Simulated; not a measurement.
Input, command and steps of a relaxation.

```yaml
crystal:
  lattice:
    - [3.23992328, -6.45412583, 0.0]
    - [3.23992328, 6.45412583, 0.0]
    - [0.0, 0.0, 12.12473597]
  atoms:
    - { symbol: Ba, position: [0.8126008, 0.1873992, 0.00576844] }
    - { symbol: Ba, position: [0.1873992, 0.8126008, 0.50576844] }
    - { symbol: P, position: [0.60971003, 0.39028997, 0.60558741] }
    - { symbol: P, position: [0.39028997, 0.60971003, 0.10558741] }
    - { symbol: P, position: [0.93261424, 0.06738576, 0.55840235] }
    - { symbol: P, position: [0.06738576, 0.93261424, 0.05840235] }
    - { symbol: P, position: [0.5914856, 0.4085144, 0.7820571] }
    - { symbol: P, position: [0.4085144, 0.5914856, 0.2820571] }
    - { symbol: P, position: [0.18664866, 0.81335134, 0.92929373] }
    - { symbol: P, position: [0.81335134, 0.18664866, 0.42929373] }
    - { symbol: P, position: [0.09110874, 0.90889126, 0.78104051] }
    - { symbol: P, position: [0.90889126, 0.09110874, 0.28104051] }
    - { symbol: P, position: [0.44791933, 0.55208067, 0.56616569] }
    - { symbol: P, position: [0.55208067, 0.44791933, 0.06616569] }
    - { symbol: P, position: [0.6216914, 0.86909747, 0.66537823] }
    - { symbol: P, position: [0.3783086, 0.13090253, 0.16537823] }
    - { symbol: P, position: [0.13090253, 0.3783086, 0.66537823] }
    - { symbol: P, position: [0.86909747, 0.6216914, 0.16537823] }
    - { symbol: P, position: [0.72856598, 0.77193028, 0.81516416] }
    - { symbol: P, position: [0.27143402, 0.22806972, 0.31516416] }
    - { symbol: P, position: [0.22806972, 0.27143402, 0.81516416] }
    - { symbol: P, position: [0.77193028, 0.72856598, 0.31516416] }
basis:
  ecutwfc: 420
kpoints:
  mp_grid: { grid: [4, 4, 2] }
hamiltonian:
  xc: pbe
scf:
  occupations: { method: gaussian, width: 0.1 }
  lower_state_search: "off"
output:
  forces: true
  stress: true
  eigenvalues: true
relax:
  adjacent_minimum: "off"
  f_tol: 0.04
  max_steps: 70
  cell: { stress_tol: 0.4 }
```

```bash
dft run input.yaml --threads 4 --pin off --max-ram 10240MiB --backend cpu --events-out ev --progress --plain --runs-dir out
```

These are results of DFT PBE, scalar-relativistic, plane waves, PAW, not measurements.

Of 5 frames 4 are shown, positions in Å and forces in eV/Å; the SCF threshold varies from step to step. Steps run on the plane waves of an earlier cell, with a Pulay correction in the pressure. The basis is chosen afresh for the last frame, the zero of the energies, and at times for earlier ones too; energy and pressure step there, also at an unchanged geometry.

```xyz
22
Lattice="3.2399 -6.4541 0.0000 3.2399 6.4541 0.0000 0.0000 0.0000 12.1247" Properties=species:S:1:pos:R:3:forces:R:3 pbc="T T T" step=1 free_energy_over_end_meV_per_atom=3.34 pressure_GPa=1.36
Ba    3.2399   -4.0351    0.0699    0.0000   -0.0358    0.0286
Ba    3.2399    4.0351    6.1323    0.0000    0.0358    0.0286
P     3.2399   -1.4162    7.3426    0.0000   -0.3538   -0.2206
P     3.2399    1.4162    1.2802    0.0000    0.3538   -0.2206
P     3.2399   -5.5843    6.7705    0.0000   -0.4102   -0.1411
P     3.2399    5.5843    0.7081    0.0000    0.4102   -0.1411
P     3.2399   -1.1809    9.4822    0.0000   -0.2671    0.2069
P     3.2399    1.1809    3.4199    0.0000    0.2671    0.2069
P     3.2399    4.0448   11.2674    0.0000   -0.3152    0.0991
P     3.2399   -4.0448    5.2051    0.0000    0.3152    0.0991
P     3.2399    5.2781    9.4699    0.0000   -0.1812   -0.3428
P     3.2399   -5.2781    3.4075    0.0000    0.1812   -0.3428
P     3.2399    0.6723    6.8646    0.0000    0.0830   -0.3636
P     3.2399   -0.6723    0.8022    0.0000   -0.0830   -0.3636
P     4.8300    1.5968    8.0675   -0.0173    0.3124    0.0900
P     1.6498   -1.5968    2.0052    0.0173   -0.3124    0.0900
P     1.6498    1.5968    8.0675    0.0173    0.3124    0.0900
P     4.8300   -1.5968    2.0052   -0.0173   -0.3124    0.0900
P     4.8615    0.2799    9.8836    0.0030    0.2150    0.2767
P     1.6184   -0.2799    3.8213   -0.0030   -0.2150    0.2767
P     1.6184    0.2799    9.8836   -0.0030    0.2150    0.2767
P     4.8615   -0.2799    3.8213    0.0030   -0.2150    0.2767
22
Lattice="3.2322 -6.4671 0.0000 3.2322 6.4671 0.0000 0.0000 0.0000 12.1136" Properties=species:S:1:pos:R:3:forces:R:3 pbc="T T T" step=2 free_energy_over_end_meV_per_atom=0.63 pressure_GPa=0.63
Ba    3.2322   -4.0455    0.0807    0.0000    0.0115    0.0140
Ba    3.2322    4.0455    6.1375    0.0000   -0.0115    0.0140
P     3.2322   -1.4370    7.3264    0.0000   -0.0859   -0.0275
P     3.2322    1.4370    1.2696    0.0000    0.0859   -0.0275
P     3.2322   -5.6195    6.7545    0.0000   -0.0625    0.0316
P     3.2322    5.6195    0.6976    0.0000    0.0625    0.0316
P     3.2322   -1.1925    9.4807    0.0000   -0.0635    0.1114
P     3.2322    1.1925    3.4239    0.0000    0.0635    0.1114
P     3.2322    4.0448   11.2648    0.0000   -0.0901    0.0285
P     3.2322   -4.0448    5.2080    0.0000    0.0901    0.0285
P     3.2322    5.2831    9.4550    0.0000    0.0000   -0.1556
P     3.2322   -5.2831    3.3982    0.0000    0.0000   -0.1556
P     3.2322    0.6649    6.8349    0.0000    0.0518   -0.0753
P     3.2322   -0.6649    0.7780    0.0000   -0.0518   -0.0753
P     4.8156    1.6046    8.0572    0.0154    0.0678   -0.0216
P     1.6487   -1.6046    2.0003   -0.0154   -0.0678   -0.0216
P     1.6487    1.6046    8.0572   -0.0154    0.0678   -0.0216
P     4.8156   -1.6046    2.0003    0.0154   -0.0678   -0.0216
P     4.8497    0.2895    9.8893   -0.0117    0.0146    0.0583
P     1.6146   -0.2895    3.8324    0.0117   -0.0146    0.0583
P     1.6146    0.2895    9.8893    0.0117    0.0146    0.0583
P     4.8497   -0.2895    3.8324   -0.0117   -0.0146    0.0583
22
Lattice="3.2557 -6.4691 0.0000 3.2557 6.4691 0.0000 0.0000 0.0000 12.1310" Properties=species:S:1:pos:R:3:forces:R:3 pbc="T T T" step=3 free_energy_over_end_meV_per_atom=0.07 pressure_GPa=-0.08
Ba    3.2557   -4.0465    0.0869    0.0000    0.0065    0.0023
Ba    3.2557    4.0465    6.1524    0.0000   -0.0065    0.0023
P     3.2557   -1.4446    7.3446    0.0000    0.0104    0.0136
P     3.2557    1.4446    1.2791    0.0000   -0.0104    0.0136
P     3.2557   -5.6258    6.7650    0.0000    0.0233   -0.0063
P     3.2557    5.6258    0.6995    0.0000   -0.0233   -0.0063
P     3.2557   -1.1976    9.5064    0.0000   -0.0084   -0.0133
P     3.2557    1.1976    3.4409    0.0000    0.0084   -0.0133
P     3.2557    4.0442   11.2796    0.0000    0.0075    0.0021
P     3.2557   -4.0442    5.2141    0.0000   -0.0075    0.0021
P     3.2557    5.2854    9.4582    0.0000    0.0106   -0.0085
P     3.2557   -5.2854    3.3927    0.0000   -0.0106   -0.0085
P     3.2557    0.6642    6.8423    0.0000   -0.0524    0.0021
P     3.2557   -0.6642    0.7768    0.0000    0.0524    0.0021
P     4.8511    1.6042    8.0626   -0.0002    0.0041    0.0103
P     1.6603   -1.6042    1.9971    0.0002   -0.0041    0.0103
P     1.6603    1.6042    8.0626    0.0002    0.0041    0.0103
P     4.8511   -1.6042    1.9971   -0.0002   -0.0041    0.0103
P     4.8849    0.2868    9.9032    0.0199    0.0130   -0.0062
P     1.6264   -0.2868    3.8377   -0.0199   -0.0130   -0.0062
P     1.6264    0.2868    9.9032   -0.0199    0.0130   -0.0062
P     4.8849   -0.2868    3.8377    0.0199   -0.0130   -0.0062
22
Lattice="3.2498 -6.4715 0.0000 3.2498 6.4715 0.0000 0.0000 0.0000 12.1389" Properties=species:S:1:pos:R:3:forces:R:3 pbc="T T T" step=5 free_energy_over_end_meV_per_atom=0.00 pressure_GPa=-0.02
Ba    3.2498   -4.0462    0.0876    0.0000    0.0033    0.0022
Ba    3.2498    4.0462    6.1570    0.0000   -0.0033    0.0022
P     3.2498   -1.4462    7.3524    0.0000    0.0031    0.0062
P     3.2498    1.4462    1.2830    0.0000   -0.0031    0.0062
P     3.2498   -5.6266    6.7681    0.0000    0.0104    0.0026
P     3.2498    5.6266    0.6987    0.0000   -0.0104    0.0026
P     3.2498   -1.1972    9.5131    0.0000    0.0083    0.0076
P     3.2498    1.1972    3.4436    0.0000   -0.0083    0.0076
P     3.2498    4.0478   11.2843    0.0000   -0.0017    0.0069
P     3.2498   -4.0478    5.2148    0.0000    0.0017    0.0069
P     3.2498    5.2889    9.4623    0.0000    0.0135    0.0010
P     3.2498   -5.2889    3.3929    0.0000   -0.0135    0.0010
P     3.2498    0.6610    6.8485    0.0000   -0.0221    0.0000
P     3.2498   -0.6610    0.7790    0.0000    0.0221    0.0000
P     4.8424    1.6055    8.0685   -0.0065   -0.0011   -0.0088
P     1.6572   -1.6055    1.9991    0.0065    0.0011   -0.0088
P     1.6572    1.6055    8.0685    0.0065   -0.0011   -0.0088
P     4.8424   -1.6055    1.9991   -0.0065    0.0011   -0.0088
P     4.8771    0.2893    9.9091    0.0110   -0.0008   -0.0045
P     1.6226   -0.2893    3.8396   -0.0110    0.0008   -0.0045
P     1.6226    0.2893    9.9091   -0.0110   -0.0008   -0.0045
P     4.8771   -0.2893    3.8396    0.0110    0.0008   -0.0045
```

The run took 120 s on 4 threads of Intel(R) Xeon(R) Platinum 8259CL CPU @ 2.50GHz (Skylake/Cascade Lake) (shared host), peak memory 1.5 GiB.

The k mesh is coarse.